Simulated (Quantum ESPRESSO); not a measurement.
# Si (P6/mmm) in Quantum ESPRESSO: a series of runs, part 2 of 3

Quantum ESPRESSO 7.5. The steps go on from the part before.

## 3. Phonons, PW91

Contents of pw.in:

```
&CONTROL
  calculation = 'scf'
  prefix = 'pwscf'
  outdir = './tmp'
  pseudo_dir = './pseudo'
  tprnfor = .true.
  tstress = .true.
  disk_io = 'low'
/
&SYSTEM
  ibrav = 0
  celldm(1) = 8
  nat = 1
  ntyp = 1
  ecutwfc = 45
  ecutrho = 360
  nbnd = 7
  input_dft = 'pw91'
  occupations = 'smearing'
  smearing = 'mv'
  degauss = 0.01469973
/
&ELECTRONS
  conv_thr = 2d-10
  electron_maxstep = 120
  mixing_beta = 0.5
/
ATOMIC_SPECIES
Si    28.0850 si_pbe_v1.uspp.F.UPF
CELL_PARAMETERS alat
  0.6190135272521   0.0000000000000   0.0000000000000
 -0.3095067636379   0.5360814398846   0.0000000000000
  0.0000000000000   0.0000000000000   0.5825917904211
ATOMIC_POSITIONS crystal
Si     0.0000000000    0.0000000000    0.0000000000
K_POINTS automatic
10 10 9 0 0 0
```

Contents of relax.in:

```
&CONTROL
  calculation = 'vc-relax'
  prefix = 'pwscf'
  outdir = './tmp'
  pseudo_dir = './pseudo'
  tprnfor = .true.
  tstress = .true.
  disk_io = 'low'
  nstep = 40
  forc_conv_thr = 0.0001
  etot_conv_thr = 1d-06
/
&SYSTEM
  ibrav = 0
  celldm(1) = 8
  nat = 1
  ntyp = 1
  ecutwfc = 45
  ecutrho = 360
  nbnd = 7
  input_dft = 'pw91'
  occupations = 'smearing'
  smearing = 'mv'
  degauss = 0.01469973
/
&ELECTRONS
  conv_thr = 2d-10
  electron_maxstep = 120
  mixing_beta = 0.5
/
&IONS
  ion_dynamics = 'bfgs'
/
&CELL
  cell_dynamics = 'bfgs'
  press = 0
  press_conv_thr = 0.2
/
ATOMIC_SPECIES
Si    28.0850 si_pbe_v1.uspp.F.UPF
CELL_PARAMETERS alat
  0.6190135272521   0.0000000000000   0.0000000000000
 -0.3095067636379   0.5360814398846   0.0000000000000
  0.0000000000000   0.0000000000000   0.5825917904211
ATOMIC_POSITIONS crystal
Si     0.0000000000    0.0000000000    0.0000000000
K_POINTS automatic
10 10 9 0 0 0
```

Contents of scf2.in:

```
&CONTROL
  calculation = 'scf'
  prefix = 'pwscf'
  outdir = './tmp'
  pseudo_dir = './pseudo'
  tprnfor = .true.
  tstress = .true.
  disk_io = 'low'
/
&SYSTEM
  ibrav = 0
  celldm(1) = 8
  nat = 1
  ntyp = 1
  ecutwfc = 45
  ecutrho = 360
  nbnd = 7
  input_dft = 'pw91'
  occupations = 'smearing'
  smearing = 'mv'
  degauss = 0.01469973
/
&ELECTRONS
  conv_thr = 1d-13
  electron_maxstep = 120
  mixing_beta = 0.5
  startingpot = 'file'
  startingwfc = 'file'
/
ATOMIC_SPECIES
Si    28.0850 si_pbe_v1.uspp.F.UPF
CELL_PARAMETERS alat
  0.6379270515030   0.0000000000136   0.0000000000000
 -0.3189635257633   0.5524610323561   0.0000000000000
  0.0000000000000   0.0000000000000   0.5777123169256
ATOMIC_POSITIONS crystal
Si     0.0000000000    0.0000000000    0.0000000000
K_POINTS automatic
10 10 9 0 0 0
```

Contents of ph.in:

```
phonons of Si
&INPUTPH
  prefix = 'pwscf'
  outdir = './tmp'
  tr2_ph = 1d-18
  fildyn = 'dyn'
  niter_ph = 90
  alpha_mix(1) = 0.4
/
0.5225257849 0.9050412077 0.8654826725
```

Potentials or basis: GBRV 1.5 PBE.

Run with:

```bash
$ OMP_NUM_THREADS=1 pw.x -in pw.in > pw.out
$ OMP_NUM_THREADS=1 pw.x -in relax.in > relax.out
$ OMP_NUM_THREADS=1 pw.x -in scf2.in > scf2.out
$ OMP_NUM_THREADS=1 ph.x -in ph.in > ph.out
```

pw.out:

```text
This program is part of the open-source Quantum ESPRESSO suite
     for quantum simulation of materials; please cite
         "P. Giannozzi et al., J. Phys.:Condens. Matter 21 395502 (2009);
         "P. Giannozzi et al., J. Phys.:Condens. Matter 29 465901 (2017);
         "P. Giannozzi et al., J. Chem. Phys. 152 154105 (2020);
     in publications or presentations arising from this work. More details at

     IMPORTANT: XC functional enforced from input :
     Exchange-correlation= PW91
                           (   1   4   2   2   0   0   0)
     Any further DFT definition will be discarded
     Please, verify this is what you really want

     Message from routine setup:
     using ibrav=0 with symmetry is DISCOURAGED, use correct ibrav instead

     G-vector sticks info
     --------------------
     sticks:   dense  smooth     PW     G-vecs:    dense   smooth      PW
     Sum         595     301     97                11351     4039     743

     Using Slab Decomposition

     bravais-lattice index     =            0
     lattice parameter (alat)  =       8.0000  a.u.
     unit-cell volume          =      98.9841 (a.u.)^3
     number of atoms/cell      =            1
     number of atomic types    =            1
     number of electrons       =         4.00
     number of Kohn-Sham states=            7
     kinetic-energy cutoff     =      45.0000  Ry
     charge density cutoff     =     360.0000  Ry
     scf convergence threshold =      2.0E-10
     mixing beta               =       0.5000
     number of iterations used =            8  plain     mixing
     Exchange-correlation= PW91
                           (   1   4   2   2   0   0   0)
[... 110 lines left out ...]

     Dense  grid:    11351 G-vectors     FFT dimensions: (  30,  30,  30)

     Smooth grid:     4039 G-vectors     FFT dimensions: (  24,  24,  20)

     Initial potential from superposition of free atoms

     starting charge       3.9993, renormalised to       4.0000
     Starting wfcs are    4 randomized atomic wfcs +    3 random wfcs

     Self-consistent Calculation

     iteration #  1     ecut=    45.00 Ry     beta= 0.50
     Davidson diagonalization with overlap
     ethr =  1.00E-02,  avg # of iterations =  5.7

     Threshold (ethr) on eigenvalues was too large:
     Diagonalizing with lowered threshold

     Davidson diagonalization with overlap
     ethr =  1.05E-04,  avg # of iterations =  2.6

     total energy              =      -9.59356104 Ry
     estimated scf accuracy    <       0.00416098 Ry
[... 29 lines left out ...]
     iteration #  6     ecut=    45.00 Ry     beta= 0.50
     Davidson diagonalization with overlap
     ethr =  1.44E-10,  avg # of iterations =  1.5

     End of self-consistent calculation

          k = 0.0000 0.0000 0.0000 (   513 PWs)   bands (ev):

    -3.9401  17.6906  18.1888  20.5300  20.5300  22.4685  22.4685

          k = 0.0000 0.0000 0.1907 (   490 PWs)   bands (ev):
[... 271 lines left out ...]
          k = 0.4846 0.8394 0.7629 (   501 PWs)   bands (ev):

     7.5500   9.0389  10.0974  11.8984  14.0987  15.4752  31.3817

     the Fermi energy is    10.1904 ev

!    total energy              =      -9.59372285 Ry
     estimated scf accuracy    <          3.0E-11 Ry
     smearing contrib. (-TS)   =      -0.00003091 Ry
     internal energy E=F+TS    =      -9.59369194 Ry

     The total energy is F=E-TS. E is the sum of the following terms:
     one-electron contribution =       4.59619022 Ry
     hartree contribution      =       0.08419568 Ry
     xc contribution           =      -4.37992791 Ry
     ewald contribution        =      -9.89414993 Ry

     convergence has been achieved in   6 iterations

     Forces acting on atoms (cartesian axes, Ry/au):

     atom    1 type  1   force =     0.00000000    0.00000000    0.00000000

     Total force =     0.000000     Total SCF correction =     0.000000

     Computing stress (Cartesian axis) and pressure

          total   stress  (Ry/bohr**3)                   (kbar)     P=       50.68
   0.00056323   0.00000000   0.00000000           82.85        0.00        0.00
   0.00000000   0.00056323   0.00000000            0.00       82.85        0.00
   0.00000000   0.00000000  -0.00009284            0.00        0.00      -13.66

=------------------------------------------------------------------------------=
   JOB DONE.
=------------------------------------------------------------------------------=
```

What came out:

```
Free energy                                 : -130.5553 eV
Relaxed volume                              : 15.45 Å³/atom
Relaxed cell                                : a = 2.701 Å, b = 2.701 Å, c = 2.446 Å, α = 90.00°, β = 90.00°, γ = 120.00°
Space group after relaxing (to 0.05 Å)      : P6/mmm (No. 191)
Pressure after relaxing                     : 0.0 GPa
Band gap on the k mesh                      : none (metal or under the smearing width)
Highest phonon frequency at the q point run : 414 cm⁻¹
```

The path:
```
step  energy change (eV)  largest force (eV/Å)  pressure (GPa)  volume (Å³)
   1              0.0000                0.0000            5.07        14.67
   2             -0.0175                0.0000            2.30        15.05
   3             -0.0247                0.0000           -0.10        15.51
   4             -0.0260                0.0000            0.15        15.42
   5             -0.0260                0.0000            0.04        15.44
   6             -0.0260                0.0000            0.01        15.45
   7             -0.0260                0.0000            0.00        15.45
```

Final structure:
```
CELL_PARAMETERS angstrom
2.70061 0.00000 0.00000
-1.35031 2.33880 0.00000
0.00000 0.00000 2.44570
ATOMIC_POSITIONS crystal
Si 0.00000 0.00000 0.00000
```

Phonon frequencies in cm⁻¹ (negative: imaginary):
```
              q point  frequencies
(0.333, 0.333, 0.500)  212 212 414
```

Phonon modes at q = (0.333, 0.333, 0.500) in reciprocal lattice units:
```csv
mode,symmetry,cm⁻¹
1,E',212
2,E',212
3,A''2,414
```

Caveat: the mesh is thin for the phonons of a metal; the potentials were made for another functional, which shifts forces and pressure; the q point doesn't lie on the k mesh, which can shift a metal's frequencies strongly unless the mesh is converged.

## 4. Phonons, WC

pw.in, as its differences from that of step 3:

```diff
@@ -17,3 +17,3 @@
   nbnd = 7
-  input_dft = 'pw91'
+  input_dft = 'wc'
   occupations = 'smearing'
```

relax.in, as its differences from that of step 3:

```diff
@@ -20,3 +20,3 @@
   nbnd = 7
-  input_dft = 'pw91'
+  input_dft = 'wc'
   occupations = 'smearing'
```

scf2.in, as its differences from that of step 3:

```diff
@@ -17,3 +17,3 @@
   nbnd = 7
-  input_dft = 'pw91'
+  input_dft = 'wc'
   occupations = 'smearing'
@@ -32,5 +32,5 @@
 CELL_PARAMETERS alat
-  0.6379270515030   0.0000000000136   0.0000000000000
- -0.3189635257633   0.5524610323561   0.0000000000000
-  0.0000000000000   0.0000000000000   0.5777123169256
+  0.6328338421260   0.0000000000068   0.0000000000000
+ -0.3164169210689   0.5480501836522   0.0000000000000
+  0.0000000000000   0.0000000000000   0.5747481173055
 ATOMIC_POSITIONS crystal
```

ph.in, as its differences from that of step 3:

```diff
@@ -9,2 +9,2 @@
 /
-0.5225257849 0.9050412077 0.8654826725
+0.5267312067 0.9123252119 0.8699463033
```

Potentials or basis: GBRV 1.5 PBE.

Run with:

```bash
$ OMP_NUM_THREADS=1 pw.x -in pw.in > pw.out
$ OMP_NUM_THREADS=1 pw.x -in relax.in > relax.out
$ OMP_NUM_THREADS=1 pw.x -in scf2.in > scf2.out
$ OMP_NUM_THREADS=1 ph.x -in ph.in > ph.out
```

pw.out:

```text
This program is part of the open-source Quantum ESPRESSO suite
     for quantum simulation of materials; please cite
         "P. Giannozzi et al., J. Phys.:Condens. Matter 21 395502 (2009);
         "P. Giannozzi et al., J. Phys.:Condens. Matter 29 465901 (2017);
         "P. Giannozzi et al., J. Chem. Phys. 152 154105 (2020);
     in publications or presentations arising from this work. More details at

     IMPORTANT: XC functional enforced from input :
     Exchange-correlation= WC
                           (   1   4  11   4   0   0   0)
     Any further DFT definition will be discarded
     Please, verify this is what you really want

     Message from routine setup:
     using ibrav=0 with symmetry is DISCOURAGED, use correct ibrav instead

     G-vector sticks info
     --------------------
     sticks:   dense  smooth     PW     G-vecs:    dense   smooth      PW
     Sum         595     301     97                11351     4039     743

     Using Slab Decomposition

     bravais-lattice index     =            0
     lattice parameter (alat)  =       8.0000  a.u.
     unit-cell volume          =      98.9841 (a.u.)^3
     number of atoms/cell      =            1
     number of atomic types    =            1
     number of electrons       =         4.00
     number of Kohn-Sham states=            7
     kinetic-energy cutoff     =      45.0000  Ry
     charge density cutoff     =     360.0000  Ry
     scf convergence threshold =      2.0E-10
     mixing beta               =       0.5000
     number of iterations used =            8  plain     mixing
     Exchange-correlation= WC
                           (   1   4  11   4   0   0   0)
[... 110 lines left out ...]

     Dense  grid:    11351 G-vectors     FFT dimensions: (  30,  30,  30)

     Smooth grid:     4039 G-vectors     FFT dimensions: (  24,  24,  20)

     Initial potential from superposition of free atoms

     starting charge       3.9993, renormalised to       4.0000
     Starting wfcs are    4 randomized atomic wfcs +    3 random wfcs

     Self-consistent Calculation

     iteration #  1     ecut=    45.00 Ry     beta= 0.50
     Davidson diagonalization with overlap
     ethr =  1.00E-02,  avg # of iterations =  5.7

     Threshold (ethr) on eigenvalues was too large:
     Diagonalizing with lowered threshold

     Davidson diagonalization with overlap
     ethr =  1.07E-04,  avg # of iterations =  2.6

     total energy              =      -9.55724846 Ry
     estimated scf accuracy    <       0.00423917 Ry
[... 29 lines left out ...]
     iteration #  6     ecut=    45.00 Ry     beta= 0.50
     Davidson diagonalization with overlap
     ethr =  6.35E-11,  avg # of iterations =  1.8

     End of self-consistent calculation

          k = 0.0000 0.0000 0.0000 (   513 PWs)   bands (ev):

    -3.9827  17.6814  18.1612  20.5232  20.5232  22.4211  22.4211

          k = 0.0000 0.0000 0.1907 (   490 PWs)   bands (ev):
[... 271 lines left out ...]
          k = 0.4846 0.8394 0.7629 (   501 PWs)   bands (ev):

     7.5295   9.0322  10.0722  11.8775  14.0089  15.3703  31.3590

     the Fermi energy is    10.1640 ev

!    total energy              =      -9.55726064 Ry
     estimated scf accuracy    <          2.1E-11 Ry
     smearing contrib. (-TS)   =      -0.00003814 Ry
     internal energy E=F+TS    =      -9.55722249 Ry

     The total energy is F=E-TS. E is the sum of the following terms:
     one-electron contribution =       4.59621820 Ry
     hartree contribution      =       0.08160839 Ry
     xc contribution           =      -4.34089914 Ry
     ewald contribution        =      -9.89414993 Ry

     convergence has been achieved in   6 iterations

     Forces acting on atoms (cartesian axes, Ry/au):

     atom    1 type  1   force =     0.00000000    0.00000000    0.00000000

     Total force =     0.000000     Total SCF correction =     0.000000

     Computing stress (Cartesian axis) and pressure

          total   stress  (Ry/bohr**3)                   (kbar)     P=       27.85
   0.00039597   0.00000000   0.00000000           58.25        0.00        0.00
   0.00000000   0.00039597   0.00000000            0.00       58.25        0.00
   0.00000000   0.00000000  -0.00022389            0.00        0.00      -32.94

=------------------------------------------------------------------------------=
   JOB DONE.
=------------------------------------------------------------------------------=
```

scf2.out:

```text
This program is part of the open-source Quantum ESPRESSO suite
     for quantum simulation of materials; please cite
         "P. Giannozzi et al., J. Phys.:Condens. Matter 21 395502 (2009);
         "P. Giannozzi et al., J. Phys.:Condens. Matter 29 465901 (2017);
         "P. Giannozzi et al., J. Chem. Phys. 152 154105 (2020);
[... 470 lines left out ...]
  -0.00000000  -0.00000013   0.00000000           -0.00       -0.02        0.00
   0.00000000   0.00000000   0.00000020            0.00        0.00        0.03

=------------------------------------------------------------------------------=
   JOB DONE.
=------------------------------------------------------------------------------=
```

Results:

```yaml
Free_energy: -130.0495 eV
Relaxed_volume: 15.12 Å³/atom
Relaxed_cell: a = 2.679 Å, b = 2.679 Å, c = 2.433 Å, α = 90.00°, β = 90.00°, γ = 120.00°
Space_group_after_relaxing_to_0.05_Å: P6/mmm (No. 191)
Pressure_after_relaxing: 0.0 GPa
Band_gap_on_the_k_mesh: none (metal or under the smearing width)
Highest_phonon_frequency_at_the_q_point_run: 429 cm⁻¹
```

The path:
| step | energy change (eV) | largest force (eV/Å) | pressure (GPa) | volume (Å³) |
| --- | --- | --- | --- | --- |
| 1 | 0.0000 | 0.0000 | 2.79 | 14.67 |
| 2 | -0.0105 | 0.0000 | 1.39 | 14.88 |
| 3 | -0.0155 | 0.0000 | 0.23 | 15.12 |
| 4 | -0.0163 | 0.0000 | 0.19 | 15.09 |
| 5 | -0.0163 | 0.0000 | 0.07 | 15.11 |
| 6 | -0.0163 | 0.0000 | 0.01 | 15.12 |
| 7 | -0.0163 | 0.0000 | 0.00 | 15.12 |

Final structure:
```
Si
1.0
     2.67905    0.00000    0.00000
    -1.33952    2.32013    0.00000
     0.00000    0.00000    2.43315
Si
1
Direct
  0.00000 0.00000 0.00000
```

Phonon frequencies in cm⁻¹ (negative: imaginary):
```csv
q point,frequencies
"(0.333, 0.333, 0.500)",225 225 429
```

Phonon modes at q = (0.333, 0.333, 0.500) in reciprocal lattice units:
```csv
mode,symmetry,cm⁻¹
1,E',225
2,E',225
3,A''2,429
```

Caveat: the mesh is thin for the phonons of a metal; the potentials were made for another functional, which shifts forces and pressure; the q point doesn't lie on the k mesh, which can shift a metal's frequencies strongly unless the mesh is converged.

(Part 2 of 3 ends here.)
